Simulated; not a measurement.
## Sr on a Zn site in ZnS

Level of theory: PBE, no spin polarisation, scalar-relativistic; plane waves to 420 eV (PAW set soft_2), k-mesh 2×2×2.

The relaxed host crystal (Kohn–Sham gap 2.02 eV):

```xyz
2
Lattice="0.0000 2.7212 2.7212 2.7212 0.0000 2.7212 2.7212 2.7212 0.0000" Properties=species:S:1:pos:R:3 pbc="T T T"
Zn    0.0000    0.0000    0.0000
S     1.3606    1.3606    1.3606
```

Supercell of 54 atoms, rows of the matrix [[-3,0,3],[0,-3,3],[0,0,3]] times the cell vectors; Sr on a Zn site at (0.000, 0.000, 0.000) in fractions of the cell above. Atoms are relaxed at the host's cell.

Distances from the Sr atom (Å), by shell of the perfect crystal:

```csv
shell,perfect crystal,"relaxed, charge 0"
4 S,2.36,2.72
12 Zn,3.85,3.91
12 S,4.51,4.51
```

```json
{"charge": "0", "gap of the cell on the mesh (eV)": "2.04", "carriers": "none in the bands"}
```

On this mesh the host's own supercell has a gap of 2.02 eV.

Formation energy of the neutral defect: -0.89 eV, taking atoms from and to the elements' standard states (no corrections for gases), so it belongs to those chemical potentials alone.

A negative value doesn't mean that the atoms enter by themselves: with the elements as reservoirs, compounds of them would form first.

Caveats: semilocal functionals make gaps too small, which shifts levels too; small supercell, so energies and levels can be off by tenths of an eV; the atoms kept the symmetry of the start, so a distorted state could lie lower.

Run times: 4 of the runs behind this (inputs of 2 to 54 atoms) took 0.85 to 94 s of wall time each, on 8 threads of Arm Neoverse V1. Among them: PBE cell relaxation (2 atoms), 1.8 s; PBE single point (54 atoms), 22 s; PBE relaxation (54 atoms), 94 s. Each time covers all that its run computed. The machines were shared with other jobs. The program was a development build.
